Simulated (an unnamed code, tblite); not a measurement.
# K$_{2}$TiF$_{6}$ with GFN2-xTB from a Python script

These are simulated results from tblite 0.8.0, not measurements. The cell began as a measured structure and was relaxed with r2SCAN in plane waves (unnamed code). All runs are without spin polarisation.

It is trigonal, P-3m1 (No. 164); conventional cell a = 5.700 Å, c = 4.604 Å, 14.39 Å³ an atom. Around K lie 12 F at 2.79–2.98 Å; around Ti lie 6 F at 1.87 Å; around F lie 1 Ti at 1.87 Å and 4 K at 2.79–2.98 Å.

tblite solves periodic systems at the zone centre alone, so the script builds a cluster of 2×2×2 conventional cells (72 atoms), which folds in a coarse mesh of k points.

Input script:

```python
import json
from ase import Atoms
from ase.build import make_supercell
from ase.units import Bohr, GPa, Hartree
from tblite.interface import Calculator

atoms = Atoms(['K', 'K', 'Ti', 'F', 'F', 'F', 'F', 'F', 'F'],
              cell=[[5.700322, -0.0, -0.0], [-2.850161, 4.936624, 0.0], [-0.0, 0.0, 4.603633]],
              scaled_positions=[[0.333333, 0.666667, 0.700217], [0.666667, 0.333333, 0.299783], [-0.0, -0.0, -0.0], [0.157598, 0.842402, 0.226534], [0.157598, 0.315196, 0.226534], [0.684804, 0.842402, 0.226534], [0.842402, 0.157598, 0.773466], [0.315196, 0.157598, 0.773466], [0.842402, 0.684804, 0.773466]],
              pbc=True)
cluster = make_supercell(atoms, [[2, 0, 0], [0, 2, 0], [0, 0, 2]])
calc = Calculator('GFN2-xTB', cluster.numbers, cluster.positions / Bohr, lattice=cluster.cell[:] / Bohr, periodic=cluster.pbc)
calc.set('temperature', 0.02 / Hartree)
calc.set('max-iter', 150)
res = calc.singlepoint()
levels = res.get('orbital-energies') * Hartree
nv = round(res.get('orbital-occupations').sum() / 2)
cells = len(cluster) // len(atoms)
out = {'energy_per_cell': res.get('energy') * Hartree / cells, 'homo': levels[nv - 1], 'lumo': levels[nv],
       'stress': (-res.get('virial') * Hartree / cluster.get_volume() / GPa).tolist(), 'charges': res.get('charges')[:len(atoms)].tolist(), 'electrons': 2 * nv / cells}
json.dump(out, open('results.json', 'w'))
for key, value in out.items():
    print(key, value)
```

Command: `python run.py`.

Output:

```
------------------------------------------------------------
  cycle        total energy    energy error   density error
------------------------------------------------------------
      1     -239.4226355283  -2.3969162E+02   6.1463236E-01
      2     -245.5484334128  -6.1257979E+00   3.4097058E-01
      3     -246.5485014020  -1.0000680E+00   1.1044538E-01
      4     -245.4902469213   1.0582545E+00   8.1461453E-01
      5     -245.9334308342  -4.4318391E-01   6.9645587E-01
      6     -247.0710694697  -1.1376386E+00   2.3667613E-01
      7     -243.1746891969   3.8963803E+00   1.2232069E+00
      8     -243.7628034956  -5.8811430E-01   1.1075777E+00
      9     -247.3445986464  -3.5817952E+00   2.3820665E-01
     10     -247.3456722817  -1.0736353E-03   2.9617225E-01
     11     -247.3516775209  -6.0052392E-03   2.3192264E-01
     12     -247.3603950852  -8.7175643E-03   1.8762432E-01
     13     -247.3647898638  -4.3947786E-03   1.3941906E-01
     14     -247.3684064904  -3.6166266E-03   6.3799654E-02
     15     -247.3704927249  -2.0862346E-03   4.3596288E-02
     16     -247.3701252057   3.6751923E-04   7.0139989E-02
     17     -247.3705460305  -4.2082480E-04   4.9550109E-02
     18     -247.3712153560  -6.6932544E-04   8.9617107E-03
     19     -247.3714196329  -2.0427691E-04   5.7598257E-03
     20     -247.3714402185  -2.0585611E-05   4.3825776E-03
     21     -247.3714408709  -6.5241861E-07   4.0457122E-03
     22     -247.3714292533   1.1617600E-05   5.5247712E-03
     23     -247.3714078230   2.1430327E-05   4.1715186E-03
     24     -247.3714212901  -1.3467085E-05   2.2783718E-03
     25     -247.3714327354  -1.1445374E-05   1.2652783E-03
     26     -247.3714315186   1.2168246E-06   1.3324064E-03
     27     -247.3714305456   9.7305389E-07   1.0862839E-03
     28     -247.3714413411  -1.0795565E-05   1.3899766E-03
     29     -247.3714433870  -2.0459108E-06   1.1533765E-03
     30     -247.3714445873  -1.2002540E-06   5.4749941E-04
     31     -247.3714447891  -2.0184203E-07   4.4115426E-04
     32     -247.3714447758   1.3291526E-08   4.4555204E-04
     33     -247.3714450630  -2.8720066E-07   2.4422914E-04
     34     -247.3714452216  -1.5857344E-07   1.0948907E-04
     35     -247.3714453311  -1.0944663E-07   5.4214163E-05
     36     -247.3714453473  -1.6280040E-08   4.7205074E-05
     37     -247.3714453481  -7.8927087E-10   4.7371485E-05
     38     -247.3714453461   2.0194761E-09   4.6391580E-05
     39     -247.3714453638  -1.7676456E-08   4.9705877E-05
     40     -247.3714453697  -5.8836633E-09   4.3095519E-05
     41     -247.3714453724  -2.7403360E-09   2.8680406E-05
     42     -247.3714453727  -2.9527314E-10   1.9797733E-05
------------------------------------------------------------

energy_per_cell -841.414986430276
homo -13.850531905788182
lumo -11.45661706587917
stress [[0.12787223755612936, -0.0008484023444436516, -1.4850248089939764e-05], [-0.0008484023444436075, 0.12689152663647849, 2.309038340121465e-08], [-1.4850248089929907e-05, 2.3090383393689155e-08, -0.8968904732403905]]
charges [0.9779628632455706, 0.9779720992224475, -0.15447881859174883, -0.3002301309514692, -0.3002402522296579, -0.30021751061235125, -0.30021621839430424, -0.30022638890538333, -0.3002035620993828]
electrons 48.0
```

The cycle table is in hartree for the whole cluster, and the lines after it are in eV (the energy for one cell). The printed stress is in GPa and positive in compression, and the pressure is its mean diagonal.

GFN2-xTB gives a gap of 2.39 eV. On the same cell, plane-wave PBE (unnamed code, 6×6×6 k points and the special points) gives a gap of 5.00 eV and r2SCAN a gap of 5.47 eV; on shared hosts these took about 8 and 19 core-seconds on the 9-atom cell. Semilocal gaps usually lie below measured ones. xTB was fitted to molecules, so gaps, charges and pressures of solids can be far off, and the gap also depends on the size of the cluster.

The same script was run on cells scaled at fixed shape and fractional coordinates:

```csv
volume (Å³/atom),energy (meV/atom),"pressure (GPa, positive in compression)",gap (eV)
12.67,14.2,3.36,2.14
13.53,2.4,1.20,2.32
14.39,0.0,-0.21,2.39
15.26,4.0,-1.19,2.29
16.12,12.6,-1.96,2.18
```

A Birch-Murnaghan fit puts the minimum at 14.24 Å³/atom, 1.1 % below the given cell, with a bulk modulus of 21 GPa at fixed shape.

xTB was fitted mostly to molecules, and a small cluster samples few k points, so gaps, pressures and kinks along a curve can be far from a solid's.
